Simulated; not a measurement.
## CaF2 with potassium replacing Ca — gradients around a point defect

Defect: potassium replacing Ca, cell charge -1, 24 atoms; a supercell of CaF2 (fluorite type, Fm-3m) built from a refined structure from the COD, with the ions relaxed around the defect (PBE).

Space group Fm-3m (No. 225); a = 10.9240 Å.

```
site  Wyckoff  site symmetry       x       y       z
   K       4a           m-3m  0.0000  0.0000  0.0000
 Ca2      24d           m.mm  0.2500  0.2500  0.0000
 Ca8       4b           m-3m  0.5000  0.5000  0.5000
  F9      32f            .3m  0.1339  0.1339  0.1339
 F12      32f            .3m  0.6222  0.3778  0.3778
```

One atom of each set is listed; the run and its k-mesh use a cell of 24 atoms with edges of 7.72, 7.72, 7.72 Å.

All values are calculated (DFT, PBE, plane waves and PAW, scalar-relativistic, 420 eV cutoff, Γ-centred 3×3×3 k-points, Fermi–Dirac smearing 0.01 eV, cell charge -1), not measured.

V_zz is the principal component of the electric field gradient with the largest magnitude, η = (V_xx − V_yy)/V_zz and C_Q = eQV_zz/h.

Moments used: Q(39K) = 60.30 mb; Q(43Ca) = -40.80 mb. A dash for C_Q marks nuclei without such a moment.

(1) What gradients do the nuclei at and around the defect feel?

## Answers

(1) The run is not spin-polarised.

| site | atoms alike | distance (Å) | to the next image (Å) | V_zz (10²¹ V/m²) | η | C_Q (MHz) |
| --- | --- | --- | --- | --- | --- | --- |
| K | 1 | 0.00 | 7.72 | 0.00 | – | 0 |
| F9 | 8 | 2.53 | 5.84 | -1.84 | 0.00 | – |
| Ca2 | 6 | 3.86 | 3.86 | 1.11 | 0.80 | -1.10 |
| F12 | 8 | 4.54 | 4.54 | -0.61 | 0.00 | – |
| Ca8 | 1 | 5.46 | 5.46 | 0.00 | – | 0 |

In the pure host every site is cubic and has no gradient, so all of these come from the defect and its images.

The impurity has 8 F at 2.53 Å.

The defect repeats with the cell of 24 atoms, so it feels its images. Ca2, F12 and Ca8 lie about as near to a second image as to the first, so V_zz and η there (zeros too) aren't those beside a lone defect. The relaxation keeps the site symmetry m-3m of the start, so the impurity can't leave its site; a start off the site could end lower. A uniform background compensates the cell's charge.

The run behind this (24 atoms in its input) took 45 s of wall time on one thread of Arm Neoverse V1, with a peak memory of 0.64 GiB. The command was `dft run input.yaml --threads 1 --pin off --max-ram 3072MiB --backend cpu --events-out ev --progress --plain --runs-dir out`. The machine was shared, and the program was a development build.
